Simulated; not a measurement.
# LiPt: the cost of one run

Computed with an electronic-structure code (DFT PBEsol, scalar-relativistic, plane waves, PAW, unless a step's input says otherwise).

## (1) The starting structure

Symmetry: P-6m2, No. 187, hexagonal system. Conventional cell: a = 2.728 Å, b = 2.728 Å, c = 4.226 Å, α = 90.00°, β = 90.00°, γ = 120.00°. Li (site symmetry -6m2) has 6 Pt at 2.64 Å and 6 Li at 2.73 Å as nearest neighbours. Around Pt (site symmetry -6m2) lie 6 Li at 2.64 Å and 6 Pt at 2.73 Å.

Structure file:

```cif
data_structure
_symmetry_space_group_name_H-M 'P-6m2'
_symmetry_Int_Tables_number 187
_cell_length_a 2.7280
_cell_length_b 2.7280
_cell_length_c 4.2260
_cell_angle_alpha 90.000
_cell_angle_beta 90.000
_cell_angle_gamma 120.000
_cell_volume 27.24
loop_
_atom_site_label
_atom_site_type_symbol
_atom_site_symmetry_multiplicity
_atom_site_Wyckoff_symbol
_atom_site_fract_x
_atom_site_fract_y
_atom_site_fract_z
_atom_site_occupancy
Li1 Li 1 b 0.00000 0.00000 0.50000 1
Pt1 Pt 1 e 0.66667 0.33333 0.00000 1
```

Source of the structure: the Crystallography Open Database.

(A quick probe on a coarse mesh, which set the mesh and smearing, is not shown.)

## (3) The relaxation

File input.yaml:

```yaml
crystal:
  lattice:
    - [2.7280021636, 0.0, 0.0]
    - [-1.3640010818, 2.3625191753, 0.0]
    - [0.0, 0.0, 4.2260015415]
  atoms:
    - { symbol: Li, position: [0.0, 0.0, 0.5] }
    - { symbol: Pt, position: [0.6666666667, 0.3333333333, 0.0] }
basis:
  ecutwfc: 420
kpoints:
  mp_grid: { grid: [18, 18, 10] }
hamiltonian:
  xc: pbesol
scf:
  occupations: { method: gaussian, width: 0.1 }
output:
  forces: true
  stress: true
  eigenvalues: true
relax:
  adjacent_minimum: "off"
  f_tol: 0.005
  max_steps: 80
  cell: { stress_tol: 0.05 }
```

Command:

```console
$ dft run input.yaml --threads 2 --pin off --max-ram 5632MiB --backend cpu --events-out ev --progress --plain --runs-dir out
```

**Question.** How long does this run take on 2 threads of Arm Neoverse V2, shared host, and how much memory does it need?

About 18 s, with a peak of 0.4 GiB.
